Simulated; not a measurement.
The system is HfGeS.

```
CELL_PARAMETERS angstrom
3.61000 0.00000 0.00000
0.00000 3.61000 0.00000
0.00000 0.00000 7.94000
ATOMIC_POSITIONS crystal
Hf 0.50000 0.00000 0.72500
Hf 0.00000 0.50000 0.27500
Ge 0.50000 0.50000 0.00000
Ge 0.00000 0.00000 0.00000
S 0.50000 0.00000 0.38300
S 0.00000 0.50000 0.61700
```

```yaml
Program: an electronic-structure code
Task: relaxation of cell and atoms
Functional: r2SCAN
Potentials_or_basis: built-in PAW
Cutoff: "500 eV (not typed: the program's choice for these potentials)"
k_mesh: 7 × 7 × 4
Occupations: fermi-dirac, width 0.05 eV
Spin: no spin polarisation
Hubbard_terms: Hf d U = 1 eV
```

At the start: volume 17.25 Å³/atom.

Task: How do energy, volume and symmetry change on relaxing?

Result: It ends after 5 steps and the volume is 17.51 Å³/atom (+1.5 %); space group P4/nmm (No. 129, to 0.05 Å).

The path:
```tsv
step	energy change (eV)	largest force (eV/Å)	volume (Å³)
1	0.0000	0.1988	103.47
2	-0.0143	0.0468	105.29
3	-0.0145	0.0477	104.94
4	-0.0148	0.0014	105.05
5	-0.0152	0.0009	105.05
```

Final structure:
```
Hf Ge S
1.0
     3.63055    0.00000    0.00000
     0.00000    3.63055    0.00000
     0.00000    0.00000    7.96974
Hf Ge S
2 2 2
Direct
  0.50000 0.00000 0.72667
  0.00000 0.50000 0.27333
  0.50000 0.50000 0.00000
  0.00000 0.00000 0.00000
  0.50000 0.00000 0.38053
  0.00000 0.50000 0.61947
```

Caveat: the plane-wave basis is chosen anew once the cell has moved, so the energies of steps on either side of that aren't comparable; U without spin polarisation on a metal has little footing; the PAW data sets come from PBE, with cores solved anew for the run's functional, which leaves a small shift of forces and pressure.

The r2SCAN+U cell relaxation behind this (6 atoms in its input) needed 1.7 min of wall time on 2 threads of Arm Neoverse V1, with a peak memory of 0.86 GiB. Launch command: `dft run input.yaml --threads 2 --pin off --max-ram 5632MiB --backend cpu --events-out ev --progress --plain --runs-dir out`. The host was shared with other jobs. The program was a development build.
